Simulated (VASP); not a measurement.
# TeWSe in VASP: single point with PBE+D3(BJ)

Aim: the single point of TeWSe with PBE+D3(BJ).

All numbers are computed with VASP 6.6.1; they aren't measurements. Logs are shortened: lines on timing, memory, paths and dates and some standing lists are left out, and cuts for length are marked.

**1. The slab as given**

The cell holds a slab with vacuum, 6 atoms: a = 3.437 Å, b = 3.437 Å, c = 24.474 Å, α = 90.00°, β = 90.00°, γ = 120.00°.

**2. Single point, PBE+D3(BJ)**

Contents of INCAR:

```
SYSTEM = TeWSe
PREC = Accurate ; ENCUT = 520
EDIFF = 1E-7 ; ISMEAR = 0
SIGMA = 0.1 ; LREAL = .FALSE.
LASPH = .TRUE. ; NELM = 100
ALGO = Fast ; ISIF = 2
LWAVE = .FALSE. ; LCHARG = .FALSE.
GGA = PE ; IVDW = 12
NBANDS = 35
```

Contents of KPOINTS:

```
Automatic mesh
0
G
  6 6 1
  0 0 0
```

Contents of POSCAR:

```
TeWSe
1.0
    3.4371045374      0.0000000000      0.0000000000
   -1.7185522687      2.9766198449      0.0000000000
    0.0000000000      0.0000000000     24.4741290000
Te W Se
2 2 2
Direct
    0.3333333300      0.6666666700      0.5277050000
    0.3333333300      0.6666666700      0.3751170000
    0.3333333300      0.6666666700      0.1504330000
    0.6666666700      0.3333333300      0.4514190000
    0.6666666700      0.3333333300      0.0832810000
    0.6666666700      0.3333333300      0.2176490000
```

Potentials or basis: VASP PAW PBE potentials, release 64 (Te, W_sv, Se).

On the command line:

```
> cat potpaw_PBE.64/Te/POTCAR potpaw_PBE.64/W_sv/POTCAR potpaw_PBE.64/Se/POTCAR > POTCAR
> mpirun -np 1 vasp_std > vasp.out
```

OUTCAR:

```text
SYSTEM = TeWSe
   PREC = Accurate
   ENCUT = 520
   EDIFF = 1E-7
   ISMEAR = 0
   LREAL = .FALSE.
   LASPH = .TRUE.
   NELM = 100
   ISIF = 2
   GGA = PE
   IVDW = 12
 IVDW          = 12

 ion  position               nearest neighbor table
   1  0.333  0.667  0.528-   4 2.72   4 2.72   4 2.72
   2  0.333  0.667  0.375-   4 2.72   4 2.72   4 2.72
   3  0.333  0.667  0.150-   5 2.58   5 2.58   5 2.58   6 2.58   6 2.58   6 2.58
   4  0.667  0.333  0.451-   1 2.72   1 2.72   1 2.72   2 2.72   2 2.72   2 2.72
   5  0.667  0.333  0.083-   3 2.58   3 2.58   3 2.58
   6  0.667  0.333  0.218-   3 2.58   3 2.58   3 2.58

  LATTYP: Found a hexagonal cell.
 ALAT       =     3.4371045374
 C/A-ratio  =     7.1205657942

  Lattice vectors:

 A1 = (   3.4371045374,   0.0000000000,   0.0000000000)
 A2 = (  -1.7185522687,   2.9766198449,   0.0000000000)
 A3 = (   0.0000000000,   0.0000000000,  24.4741290000)

Analysis of symmetry for initial positions (statically):
=====================================================================
 Subroutine PRICEL returns:
 Original cell was already a primitive cell.

 Routine SETGRP: Setting up the symmetry group for a
 hexagonal supercell.

 Subroutine GETGRP returns: Found  6 space group operations
 (whereof  6 operations were pure point group operations)
 out of a pool of 24 trial point group operations.

The static configuration has the point symmetry C_3v.

Analysis of symmetry for dynamics (positions and initial velocities):
=====================================================================
 Subroutine PRICEL returns:
 Original cell was already a primitive cell.

 Routine SETGRP: Setting up the symmetry group for a
 hexagonal supercell.

 Subroutine GETGRP returns: Found  6 space group operations
 (whereof  6 operations were pure point group operations)
 out of a pool of 24 trial point group operations.

The dynamic configuration has the point symmetry C_3v.

 Subroutine INISYM returns: Found  6 space group operations
 (whereof  6 operations are pure point group operations),
 and found     1 'primitive' translations

----------------------------------------------------------------------------------------

                                     Primitive cell

  volume of cell :     250.3937

  direct lattice vectors                    reciprocal lattice vectors
     3.437104537  0.000000000  0.000000000     0.290942562  0.167975766  0.000000000
    -1.718552269  2.976619845  0.000000000     0.000000000  0.335951533  0.000000000
     0.000000000  0.000000000 24.474129000     0.000000000  0.000000000  0.040859472

  length of vectors
     3.437104537  3.437104537 24.474129000     0.335951533  0.335951533  0.040859472

  position of ions in fractional coordinates (direct lattice)
     0.333333330  0.666666670  0.527705000
     0.333333330  0.666666670  0.375117000
     0.333333330  0.666666670  0.150433000
     0.666666670  0.333333330  0.451419000
     0.666666670  0.333333330  0.083281000
     0.666666670  0.333333330  0.217649000

  ion indices of the primitive-cell ions
   primitive index   ion index
                 1           1
                 2           2
                 3           3
                 4           4
                 5           5
                 6           6

----------------------------------------------------------------------------------------

 KPOINTS: Automatic mesh

Automatic generation of k-mesh.
 Grid dimensions read from file:
 generate k-points for:    6    6    1

 Generating k-lattice:

  Cartesian coordinates                     Fractional coordinates (reciprocal lattice)
     0.048490427  0.027995961  0.000000000     0.166666667  0.000000000  0.000000000
     0.000000000  0.055991922  0.000000000     0.000000000  0.166666667  0.000000000
     0.000000000  0.000000000  0.040859472     0.000000000  0.000000000  1.000000000

  Length of vectors
     0.055991922  0.055991922  0.040859472

  Shift w.r.t. Gamma in fractional coordinates (k-lattice)
     0.000000000  0.000000000  0.000000000

 Subroutine IBZKPT returns following result:
 ===========================================

 Found      7 irreducible k-points:

 Following reciprocal coordinates:
            Coordinates               Weight
  0.000000  0.000000  0.000000      1.000000
  0.166667  0.000000  0.000000      6.000000
  0.333333  0.000000  0.000000      6.000000
  0.500000  0.000000  0.000000      3.000000
  0.166667  0.166667  0.000000      6.000000
  0.333333  0.166667  0.000000     12.000000
  0.333333  0.333333  0.000000      2.000000
   k-points           NKPTS =      7   k-points in BZ     NKDIM =      7   number of bands    NBANDS=     35
   number of dos      NEDOS =    301   number of ions     NIONS =      6
   total plane-waves  NPLWV = 150528
   dimension x,y,z NGX =    28 NGY =   28 NGZ =  192
   dimension x,y,z NGXF=    56 NGYF=   56 NGZF=  384
   ions per type =               2   2   2
   NGX,Y,Z   is equivalent  to a cutoff of  13.54, 13.54, 13.04 a.u.
   NGXF,Y,Z  is equivalent  to a cutoff of  27.09, 27.09, 26.08 a.u.
 SYSTEM =  TeWSe
   PREC   = accura    normal or accurate (medium, high low for compatibility)
   ISTART =      0    job   : 0-new  1-cont  2-samecut
   ICHARG =      2    charge: 1-file 2-atom 10-const
   ISPIN  =      1    spin polarized calculation?
   LNONCOLLINEAR =      F non collinear calculations
   LSORBIT =      F    spin-orbit coupling
   LASPH  =      T    aspherical Exc in radial PAW
   ENCUT  =  520.0 eV  38.22 Ry    6.18 a.u.   6.39  6.39 45.51*2*pi/ulx,y,z
   NELM   =    100;   NELMIN=  2; NELMDL= -5     # of ELM steps
   EDIFF  = 0.1E-06   stopping-criterion for ELM
   LREAL  =      F    real-space projection
   EDIFFG = 0.1E-05   stopping-criterion for IOM
   NSW    =      0    number of steps for IOM
   IBRION =     -1    ionic relax: 0-MD 1-quasi-New 2-CG
   NFREE  =      0    steps in history (QN), initial steepest desc. (CG)
   ISIF   =      2    stress and relaxation
   ISYM   =      2    0-nonsym 1-usesym 2-fastsym
   POTIM  = 0.5000    time-step for ionic-motion
   TEBEG  =    0.0;   TEEND  =   0.0 temperature during run
   PSTRESS=    0.0 pullay stress
   NELECT =      52.0000    total number of electrons
   NUPDOWN=      -1.0000    fix difference up-down
   EMIN   =  10.00;   EMAX   =-10.00  energy-range for DOS
   EFERMI =   0.00;   METHOD = LEGACY
   ISMEAR =     0;   SIGMA  =   0.10  broadening in eV -4-tet -1-fermi 0-gaus
   EFERMI_NEDOS =   21; number of points for ismear=-14 and -15
   IALGO  =     68    algorithm
   IMIX   =      4    mixing-type and parameters
     AMIX     =   0.40;   BMIX     =  1.00
     AMIX_MAG =   1.60;   BMIX_MAG =  1.00
  volume/ion in A,a.u.               =      41.73       281.62
  Fermi-wavevector in a.u.,A,eV,Ry     =   0.969471  1.832035 12.787763  0.939874
  Thomas-Fermi vector in A             =   2.099526
   LORBIT       =      0    0 simple, 1 ext, 2 COOP (PROOUT), +10 PAW based schemes
   GGA     = PE    functional components
   LHFCALC =     F    Hartree Fock is set to
   AEXX    =    0.0000 exact exchange contribution
   IVDW    =    12    specifies the selected vdW correction
   LEPSILON=     F    determine dielectric tensor
   LRPA    =     F    only Hartree local field effects (RPA)
 non-spin polarized calculation
 RMM-DIIS sequential band-by-band and
 Gauss-broadening in eV      SIGMA  =   0.10
  energy-cutoff  :      520.00
  volume of cell :      250.39
 maximum number of plane-waves:      6789
 NGX is ok and might be reduce to    28
   NGX = 13   NGY = 13   NGZ = 91

 number of electron      52.0000000 magnetization

 Free energy of the ion-electron system (eV)
  ---------------------------------------------------
  ext. energy  EPLUGINS =         0.00000000
  ---------------------------------------------------
  free energy    TOTEN  =       -40.87856786 eV

  energy without entropy =      -40.87856526  energy(sigma->0) =      -40.87856656

 E-fermi :   2.1491     XC(G=0):  -6.3436

 val. band max:        1.8700324452   @ k =   0.3333   0.3333   0.0000
 cond. band min:       2.4281535188   @ k =   0.3333   0.3333   0.0000
 fundamental gap:      0.5581210736
 Fermi energy:         2.1490929559

 k-point     1 :       0.0000    0.0000    0.0000
  band No.  band energies     occupation
      1     -72.9194      2.00000
      2     -71.9899      2.00000
      3     -37.0703      2.00000
      4     -37.0553      2.00000
      5     -37.0553      2.00000
      6     -36.2677      2.00000
[... 27 lines left out ...]
     34       5.5268      0.00000
     35       5.5293      0.00000

 k-point     2 :       0.1667    0.0000    0.0000
  band No.  band energies     occupation
      1     -72.9181      2.00000
      2     -71.9886      2.00000
      3     -37.0911      2.00000
      4     -37.0638      2.00000
      5     -37.0636      2.00000
      6     -36.2608      2.00000
[... 27 lines left out ...]
     34       5.6076      0.00000
     35       6.3115      0.00000

 k-point     3 :       0.3333    0.0000    0.0000
  band No.  band energies     occupation
      1     -72.9155      2.00000
      2     -71.9860      2.00000
      3     -37.1620      2.00000
      4     -37.0808      2.00000
      5     -37.0502      2.00000
      6     -36.2470      2.00000
[... 27 lines left out ...]
     34       5.8671      0.00000
     35       6.6877      0.00000

 k-point     4 :       0.5000    0.0000    0.0000
  band No.  band energies     occupation
      1     -72.9141      2.00000
      2     -71.9847      2.00000
      3     -37.1970      2.00000
      4     -37.0892      2.00000
      5     -37.0434      2.00000
      6     -36.2668      2.00000
[... 27 lines left out ...]
     34       5.5204      0.00000
     35       5.7965      0.00000

 k-point     5 :       0.1667    0.1667    0.0000
  band No.  band energies     occupation
      1     -72.9161      2.00000
      2     -71.9866      2.00000
      3     -37.1377      2.00000
      4     -37.0832      2.00000
      5     -37.0535      2.00000
      6     -36.2504      2.00000
[... 27 lines left out ...]
     34       5.6763      0.00000
     35       7.2010      0.00000

 k-point     6 :       0.3333    0.1667    0.0000
  band No.  band energies     occupation
      1     -72.9141      2.00000
      2     -71.9847      2.00000
      3     -37.1794      2.00000
      4     -37.1072      2.00000
      5     -37.0435      2.00000
      6     -36.2494      2.00000
[... 27 lines left out ...]
     34       5.8805      0.00000
     35       6.1274      0.00000

 k-point     7 :       0.3333    0.3333    0.0000
  band No.  band energies     occupation
      1     -72.9135      2.00000
      2     -71.9840      2.00000
      3     -37.1626      2.00000
      4     -37.1459      2.00000
      5     -37.0401      2.00000
      6     -36.2366      2.00000
[... 27 lines left out ...]
     34       6.0189      0.00000
     35       6.5248      0.00000

------------------------ aborting loop because EDIFF is reached ----------------------------------------

 Edisp (eV)   -2.40808

 E8    (eV) :    -1.1414

  FORCE on cell =-STRESS in cart. coord.  units (eV):
  Direction    XX          YY          ZZ          XY          YZ          ZX
  --------------------------------------------------------------------------------------
  -------------------------------------------------------------------------------------
  Total      -2.70265    -2.70265    -2.08345     0.00000     0.00000    -0.00000
  in kB     -17.29324   -17.29324   -13.33124     0.00000     0.00000    -0.00000
  external pressure =      -15.97 kB  Pullay stress =        0.00 kB

 VOLUME and BASIS-vectors are now :
 -----------------------------------------------------------------------------
  energy-cutoff  :      520.00
  volume of cell :      250.39
      direct lattice vectors                 reciprocal lattice vectors
     3.437104537  0.000000000  0.000000000     0.290942562  0.167975766  0.000000000
    -1.718552269  2.976619845  0.000000000     0.000000000  0.335951533  0.000000000
     0.000000000  0.000000000 24.474129000     0.000000000  0.000000000  0.040859472

 POSITION                                       TOTAL-FORCE (eV/Angst)
 -----------------------------------------------------------------------------------
     -0.00000      1.98441     12.91512         0.000000     -0.000000     -0.186332
     -0.00000      1.98441      9.18066        -0.000000      0.000000      0.058332
     -0.00000      1.98441      3.68172        -0.000000      0.000000      0.055602
      1.71855      0.99221     11.04809         0.000000     -0.000000     -0.029679
      1.71855      0.99221      2.03823         0.000000     -0.000000      0.172731
      1.71855      0.99221      5.32677         0.000000     -0.000000     -0.070654
 -----------------------------------------------------------------------------------
    total drift:                               -0.000003      0.000002      0.000619

  FREE ENERGIE OF THE ION-ELECTRON SYSTEM (eV)
  ---------------------------------------------------
  free  energy   TOTEN  =       -43.2866473661 eV

  energy  without entropy=      -43.2866447652  energy(sigma->0) =      -43.28664607
```

Run time: 2.1 min. Hardware: 1 thread of Intel Xeon Platinum 8488C (Sapphire Rapids), shared host; peak memory 0.42 GiB.

Results:

```yaml
Free_energy: -43.2866 eV
Largest_force: 0.186 eV/Å
Band_gap_on_the_k_mesh: 0.56 eV, direct
Dispersion_energy_per_atom: -0.401 eV
```

Forces on the atoms (eV/Å):
```
Te   0.000  0.000 -0.186
Te   0.000  0.000  0.058
W    0.000  0.000  0.056
W    0.000  0.000 -0.030
Se   0.000  0.000  0.173
Se   0.000  0.000 -0.071
```

Levels at points of the mesh, in eV from the valence-band top:
| k point | band 22 | band 23 | band 24 | band 25 | band 26 | band 27 | band 28 | band 29 | band 30 | band 31 |
| --- | --- | --- | --- | --- | --- | --- | --- | --- | --- | --- |
| (0.00, 0.00, 0.00) | -1.56 | -0.90 | -0.63 | -0.63 | -0.45 | 2.03 | 2.03 | 2.26 | 2.26 | 3.42 |
| (0.50, 0.00, 0.00) | -2.10 | -1.82 | -1.45 | -1.08 | -0.21 | 1.37 | 1.73 | 2.09 | 2.11 | 2.87 |

Caveat: spin-orbit coupling is left out, which moves the levels of the heavy elements.
